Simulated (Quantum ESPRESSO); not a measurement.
**Pd: Hubbard U from linear response under several settings**

```
CELL_PARAMETERS angstrom
0.00000 1.94650 1.94650
1.94650 0.00000 1.94650
1.94650 1.94650 0.00000
ATOMIC_POSITIONS crystal
Pd 0.00000 0.00000 0.00000
```

All runs used Quantum ESPRESSO 7.5; potentials PseudoDojo 0.4.1 SR LDA standard; k mesh 8 × 8 × 8; given cell; no spin polarisation; cutoff 1116 eV; occupations cold, width 0.2 eV.

```tsv
level	projectors	U typed (eV)	q mesh	with V	state	U computed (eV)
LDA+U	ortho-atomic	0.0	2 × 2 × 2	no	metal	Pd 4.0
LDA+U	ortho-atomic	2.0	2 × 2 × 2	no	metal	Pd 4.4
LDA+U	ortho-atomic	4.0	2 × 2 × 2	no	metal	?
LDA+U	ortho-atomic	6.0	2 × 2 × 2	no	metal	Pd 4.9
LDA+U	ortho-atomic	8.0	2 × 2 × 2	no	metal	Pd 4.5
```

**Question.** What stands in the row left open?

**Answer.** U computed Pd 4.5 eV.

Caveats: the computed U isn't converged in cell size; U without spin polarisation on a metal has little footing; the U is typed as a test and isn't derived for this compound.

For the row left open. Caveat: the k mesh is coarse; the computed U isn't converged in cell size; U without spin polarisation on a metal has little footing; the U is typed as a test and isn't derived for this compound.

Timing: 5 timed runs behind this took 3.8 to 4.8 min of wall time each (median 3.9 min), on one thread of Arm Neoverse N1. The hosts were shared with other jobs.
